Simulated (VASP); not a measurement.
BaSn2:

```
Ba Sn
1.0
     4.65200    0.00000    0.00000
    -2.32600    4.02875    0.00000
     0.00000    0.00000    5.54600
Ba Sn
1 2
Direct
  0.00000 0.00000 0.50000
  0.66667 0.33333 0.89694
  0.33333 0.66667 0.10306
```

* Program: VASP 6.6.1
* Task: relaxation of cell and atoms
* Functional: LDA
* Potentials or basis: VASP PAW LDA potentials, release 64 (Ba_sv, Sn_d)
* Cutoff: 600 eV
* k mesh: 9 × 9 × 6
* Occupations: gaussian, width 0.03 eV
* Spin: no spin polarisation

At the start: pressure -1.2 GPa; volume 34.65 Å³/atom.

Task: Where does the relaxation end?

Result: Over 7 steps the energy falls by 5.3 meV/atom and the volume is 33.48 Å³/atom (-3.4 %); space group P-3m1 (No. 164, to 0.05 Å).

The path:
| step | energy change (eV) | largest force (eV/Å) | pressure (GPa) | volume (Å³) |
| --- | --- | --- | --- | --- |
| 1 | 0.0000 | 0.0072 | -1.16 | 103.94 |
| 2 | -0.0119 | 0.0455 | 0.28 | 100.23 |
| 3 | -0.0123 | 0.0403 | 0.07 | 100.74 |
| 4 | -0.0142 | 0.0267 | 0.08 | 100.65 |
| 5 | -0.0155 | 0.0110 | 0.03 | 100.53 |
| 6 | -0.0151 | 0.0184 | -0.02 | 100.28 |
| 7 | -0.0159 | 0.0004 | -0.01 | 100.43 |

Final structure:
```cif
data_structure
_symmetry_space_group_name_H-M 'P 1'
_symmetry_Int_Tables_number 1
_cell_length_a 4.6419
_cell_length_b 4.6419
_cell_length_c 5.3819
_cell_angle_alpha 90.000
_cell_angle_beta 90.000
_cell_angle_gamma 120.000
_cell_volume 100.43
loop_
_atom_site_label
_atom_site_type_symbol
_atom_site_fract_x
_atom_site_fract_y
_atom_site_fract_z
_atom_site_occupancy
Ba1 Ba 0.00000 0.00000 0.50000 1
Sn1 Sn 0.66667 0.33333 0.89577 1
Sn2 Sn 0.33333 0.66667 0.10423 1
```

Run time: the LDA cell relaxation behind this (3 atoms in its input) took 8.8 min (wall time) on one MPI rank of Intel Xeon Platinum 8375C (Ice Lake). Command: `mpirun -np 1 vasp_std > vasp.out`. The host was shared, so the time is rough.
